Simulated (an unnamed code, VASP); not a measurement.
## Two plane-wave programs on BaS

INCAR

```
SYSTEM = BaS
PREC = Accurate
ENCUT = 520
EDIFF = 1E-6
ISMEAR = 0
SIGMA = 0.02
LREAL = .False.
LASPH = .True.
NELM = 100
ALGO = Normal
ISIF = 2
LWAVE = .False.
LCHARG = .True.
GGA = PE
LELF = .True.
LVHAR = .True.
NBANDS = 24
```

The input KPOINTS:

```
Automatic mesh
0
Gamma
  9 9 4
  0 0 0
```

POSCAR

```
BaS
1.0
    4.2028538149      0.0000000000      0.0000000000
   -2.1014269074      3.6397781721      0.0000000000
    0.0000000000      0.0000000000      7.3237263365
Ba S
2 2
Direct
    0.3333333300      0.6666666700      0.2500000000
    0.6666666700      0.3333333300      0.7500000000
    0.0000000000      0.0000000000      0.5000000000
    0.0000000000      0.0000000000      0.0000000000
```

Input for the unnamed code:

```yaml
crystal:
  lattice:
    - [4.2028538149, 0.0, 0.0]
    - [-2.1014269074, 3.6397781721, 0.0]
    - [0.0, 0.0, 7.3237263365]
  atoms:
    - { symbol: Ba, position: [0.33333333, 0.66666667, 0.25] }
    - { symbol: Ba, position: [0.66666667, 0.33333333, 0.75] }
    - { symbol: S, position: [0.0, 0.0, 0.5] }
    - { symbol: S, position: [0.0, 0.0, 0.0] }
basis:
  ecutwfc: 420
kpoints:
  mp_grid: { grid: [9, 9, 4] }
hamiltonian:
  xc: pbe
scf:
  occupations: { method: gaussian, width: 0.02 }
output:
  forces: true
  stress: true
  eigenvalues: true
  populations: true
```

Alike in both runs: task single point; functional PBE; k mesh 9 × 9 × 4; occupations gaussian, width 0.02 eV; no spin polarisation.

```csv
,VASP,unnamed code
version,VASP 6.6.1,unnamed code
potentials or method,"VASP PAW PBE potentials, release 64 (Ba_sv, S)","scalar-relativistic, plane waves, PAW"
plane-wave cutoff (eV),520,420
valence electrons in the cell,32,32
```

|  | VASP | unnamed code | unnamed code less VASP |
| --- | --- | --- | --- |
| gap on the k mesh at the Fermi level (eV) | 1.61 | 1.72 | +0.105 |
| least direct gap on the mesh (eV) | 1.94 | 2.02 | +0.081 |
| pressure (GPa) | 9.9 | 8.8 | -1.08 |
| largest component of the traceless stress (GPa) | 1.48 | 1.45 | -0.029 |

With one functional, cell and mesh, what is left measures potentials, basis and numerics.

Caveats: spin-orbit coupling is left out, which moves the levels of the heavy elements; an odd mesh through Γ misses points on the zone boundary, where band edges often lie.
